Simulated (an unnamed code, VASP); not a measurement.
## Two plane-wave programs on AlAs

File INCAR:

```
PREC     = Accurate       # precision mode
ENCUT    = 520            # plane-wave cutoff, eV
EDIFF    = 1E-7           # SCF threshold, eV
ISMEAR   = 0              # smearing method
SIGMA    = 0.02           # smearing width, eV
LREAL    = False          # projectors in reciprocal space
LASPH    = True           # aspherical terms in the spheres
NELM     = 100            # most SCF steps
ALGO     = Fast           # electronic algorithm
ISIF     = 2              # what is computed and relaxed
LWAVE    = False          # write WAVECAR
LCHARG   = False          # write CHGCAR
GGA      = PS             # functional
NBANDS   = 16             # bands
```

File KPOINTS:

```
Automatic mesh
0
Gamma
  9 9 4
```

The input POSCAR:

```
AlAs
1.0
    4.0662322371      0.0000000000      0.0000000000
   -2.0331161186      3.5417722001      0.0065164089
    0.0000000000      0.0123662734      6.5046598084
Al As
2 2
Direct
    0.3326896974      0.6653794047      0.0076347118
    0.6561805405      0.3123610710      0.5027892706
    0.3406039354      0.6812078807      0.3662504298
    0.6705258268      0.3410516436      0.8753255878
```

Input for the unnamed code:

```yaml
crystal:
  lattice:
    - [4.0662322371, 0.0, 0.0]
    - [-2.0331161186, 3.5417722001, 0.0065164089]
    - [0.0, 0.0123662734, 6.5046598084]
  atoms:
    - { symbol: Al, position: [0.3326896974, 0.6653794047, 0.0076347118] }
    - { symbol: Al, position: [0.6561805405, 0.312361071, 0.5027892706] }
    - { symbol: As, position: [0.3406039354, 0.6812078807, 0.3662504298] }
    - { symbol: As, position: [0.6705258268, 0.3410516436, 0.8753255878] }
basis:
  ecutwfc: 420
kpoints:
  mp_grid: { grid: [9, 9, 4] }
hamiltonian:
  xc: pbesol
scf:
  occupations: { method: gaussian, width: 0.02 }
output:
  forces: true
  stress: true
  eigenvalues: true
```

Alike in both runs: task single point; functional PBEsol; k mesh 9 × 9 × 4; occupations gaussian, width 0.02 eV; no spin polarisation.

|  | VASP | unnamed code |
| --- | --- | --- |
| version | VASP 6.6.1 | unnamed code |
| potentials or method | VASP PAW PBE potentials, release 64 (Al, As) | scalar-relativistic, plane waves, PAW |
| plane-wave cutoff (eV) | 520 | 420 |
| valence electrons in the cell | 16 | 36 |

```tsv
	VASP	unnamed code	unnamed code less VASP
gap on the k mesh at the Fermi level (eV)	1.32	1.33	+0.002
least direct gap on the mesh (eV)	1.32	1.33	+0.002
pressure (GPa)	-0.8	-1.1	-0.25
largest component of the traceless stress (GPa)	5.12	5.04	-0.080
rms of the force components (eV/Å)	0.686	0.677	-0.0084
```

Atom by atom the forces differ by 0.008 eV/Å (rms over components). The two sets of potentials don't hold the same shells in valence.

Caveats: the PAW data sets were made with another functional, which shifts forces and pressure a little (VASP); an odd mesh through Γ misses points on the zone boundary, where band edges often lie.

How long it took:

|  | unnamed code | VASP |
| --- | --- | --- |
| wall time | 27 s | not given |
| run on | 1 thread | 1 core |
| processor | not recorded | Intel Xeon Platinum 8259CL (Skylake/Cascade Lake) |
| launch command | `dft run input.yaml --threads 1 --pin off --max-ram 1331MiB --backend cpu --events-out ev --progress --plain --runs-dir out` | `mpirun -np 1 vasp_std > vasp.out` |

Each time is that of a single run on a host shared with other jobs, which can slow it. A time includes anything else that the run computed. The unnamed code was a development build. These times show the scale of the cost.
